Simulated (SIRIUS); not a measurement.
ScF3 under changes of volume

One of the cells (16.473 Å³/atom); the others are scaled copies at fixed shape and fractional positions:

```xyz
4
Lattice="4.0390 0.0000 0.0000 0.0000 4.0390 0.0000 0.0000 0.0000 4.0390" Properties=species:S:1:pos:R:3 pbc="T T T"
Sc    0.0000    0.0000    0.0000
F     0.0000    0.0000    2.0195
F     0.0000    2.0195    0.0000
F     2.0195    0.0000    0.0000
```

| Item | Value |
| --- | --- |
| Program | SIRIUS 7.12.0 |
| Functional | PBEsol |
| Potentials or basis | all-electron FP-LAPW |
| Cutoff | 336 eV |
| Basis | apw+lo standard |
| k mesh | 7 × 7 × 7 |
| Occupations | fermi-dirac, width 0.05 eV |
| Spin | no spin polarisation |

| volume (Å³/atom) | energy over the lowest point (meV/atom) | gap on the mesh (eV) |
| --- | --- | --- |
| 15.181 | ? | ? |
| 15.504 | 9.88 | 6.54 |
| 15.827 | 2.39 | 6.43 |
| 16.473 | 0.00 | 6.23 |
| 16.796 | 4.54 | 6.12 |
| 17.119 | 12.18 | 6.02 |

Problem. What does the run at 15.181 Å³/atom give?

Solution. Energy over the lowest point 22.45 meV/atom; gap on the mesh 6.65 eV.

Worked out: A Birch-Murnaghan fit of order 3 (a polynomial in V^(-2/3)) to the other rows has its minimum at 16.24 Å³/atom with B0 = V·E''(V) = 96 GPa and B' = 3.9. It gives 22.24 meV/atom at 15.181 Å³/atom, against the run's 22.45. A straight line through the other rows of the gap, of slope -5.23 eV per unit of ln V, extrapolates to 6.65 eV, against the run's 6.65.

Energies are extrapolated to zero smearing.

Caveats: an odd mesh through Γ misses points on the zone boundary, where band edges often lie.

Cost: 6 timed runs behind this (PBEsol equation of state; inputs of 4 atoms) needed 3.2 to 4.2 min of wall time each (median 3.6 min), on 2 threads of Arm Neoverse V1. The hosts were shared with other jobs, which can slow a run.
